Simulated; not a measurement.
The crystal of GePt (Pnma), relaxed at this level, has 16.89 Å³/atom and no gap on the mesh:

```cif
data_structure
_symmetry_space_group_name_H-M 'Pnma'
_symmetry_Int_Tables_number 62
_cell_length_a 5.8295
_cell_length_b 3.7444
_cell_length_c 6.1889
_cell_angle_alpha 90.000
_cell_angle_beta 90.000
_cell_angle_gamma 90.000
_cell_volume 135.09
loop_
_atom_site_label
_atom_site_type_symbol
_atom_site_symmetry_multiplicity
_atom_site_Wyckoff_symbol
_atom_site_fract_x
_atom_site_fract_y
_atom_site_fract_z
_atom_site_occupancy
Ge1 Ge 4 c 0.18655 0.25000 0.58751 1
Pt1 Pt 4 c 0.99775 0.25000 0.19297 1
```

In a supercell of 16 atoms, Ge and Pt atoms were exchanged at random. Each cell was relaxed without symmetry on coarser meshes and computed once more; the crystal stands on its own mesh of 6×10×6. Level of theory: DFT PBE, scalar-relativistic, plane waves, PAW.

Plane waves to 420 eV, a k mesh through Γ of 6×6×6 on the computed 16-atom cell and Gaussian smearing (0.10 eV); no spin polarisation.

The relaxation ran on 3×3×2 (shifted) k points with a smearing of 0.1 eV, from sites shaken by 0.02 Å.

How do energy, volume and gap follow the disorder?

One draw a row:

```tsv
pairs exchanged	E − E(crystal) (meV/atom)	per exchange (eV)	V/V(crystal)	gap on mesh (eV)	P (GPa)	largest force (eV/Å)	relaxation
2	90.8	0.73	1.023	0.00	0.5	0.09	stopped early
4	109.4	0.44	1.079	0.00	0.1	0.15	stopped early
```

In the cells with 2 and 4 exchanged, atoms moved by over 0.9 Å or the cell stretched by over 10 %: the lattice didn't survive, so the figure per defect isn't a defect energy.

Spin-orbit coupling is left out, which matters for the bands of heavy elements.

Cost: 4 runs of about 2 core-hours in all (earlier runs that led there not counted), on Arm Neoverse V2 (shared hosts).